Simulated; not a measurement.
The system is IrW.

```
Ir W
1.0
     2.80608    0.00000    0.00000
    -1.40304    2.43014    0.00000
     0.00000    0.00000    4.48395
Ir W
1 1
Direct
  0.00000 0.00000 0.50000
  0.66667 0.33333 0.00000
```

The cell comes from a database or a generator and needn't be the stable form of this composition.

* Program: an electronic-structure code
* Task: relaxation of cell and atoms
* Functional: HF
* Potentials or basis: built-in PAW
* Cutoff: 420 eV (not typed: the program's choice for these potentials)
* k mesh: 6 × 6 × 3
* Occupations: fermi-dirac, width 0.05 eV
* Spin: no spin polarisation

At the start: volume 15.29 Å³/atom.

Q: How do energy, volume and symmetry change on relaxing?

A: It ends after 5 steps and the volume is 15.09 Å³/atom (-1.3 %); space group P-6m2 (No. 187, to 0.05 Å).

Step by step:
| step | energy change (eV) | largest force (eV/Å) | volume (Å³) |
| --- | --- | --- | --- |
| 1 | 0.0000 | 0.0000 | 30.58 |
| 2 | -0.0084 | 0.0000 | 30.20 |
| 3 | -0.0084 | 0.0000 | 30.20 |
| 4 | -0.0086 | 0.0000 | 30.18 |
| 5 | -0.0082 | 0.0000 | 30.18 |

Final structure:
```
CELL_PARAMETERS angstrom
2.80019 0.00000 0.00000
-1.40010 2.42504 0.00000
0.00000 0.00000 4.44418
ATOMIC_POSITIONS crystal
Ir 0.00000 0.00000 0.50000
W 0.66667 0.33333 0.00000
```

Caveat: the k mesh is coarse (spacing up to 0.47 Å⁻¹), so the values aren't converged, least of all with exact exchange; the plane-wave basis is chosen anew once the cell has moved, so the energies of steps on either side of that aren't comparable; the PAW data sets come from PBE, with cores solved anew for the run's functional, which leaves a small shift of forces and pressure.

The HF cell relaxation behind this (2 atoms in its input) took 4.6 min of wall time on one NVIDIA H100 GPU, with 2 threads of AMD EPYC 7R13 (Zen 3). The host was shared, and the program was a development build.
